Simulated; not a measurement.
A crystal relaxed with r2SCAN in a PAW code has space group F-43m (No. 216) and a = 5.662 Å.

```json
{"atom": "Xx", "site": "4a", "x": "0.0000", "y": "0.0000", "z": "0.0000"}
{"atom": "S", "site": "4c", "x": "0.2500", "y": "0.2500", "z": "0.2500"}
```

With r2SCAN the gap is 4.14 eV and direct, at Γ. The HSE06 gap is direct at Γ: 4.53 eV. Meshes: r2SCAN 8×8×8, HSE06 6×6×6. r2SCAN's ε∞ is 3.8 in all directions.

Problem. Which element is Xx?
A. Mg
B. Ba
C. Be
D. Sr

Solution. A. Xx is Mg: MgS (F-43m) from a database structure. Mg is surrounded by 4 S at 2.45 Å; S is surrounded by 4 Mg at 2.45 Å.

The values are computed, spin-unpolarised, and not measurements.

The meshes of the hybrids are coarse, so their gaps aren't converged to the digits shown.

Run times: 8 timed runs behind this (inputs of 2 atoms) needed 0.87 to 24 s of wall time each (median 3.6 s), on 2 threads of Arm Neoverse V2. The hosts were shared with other jobs. The program was a development build.
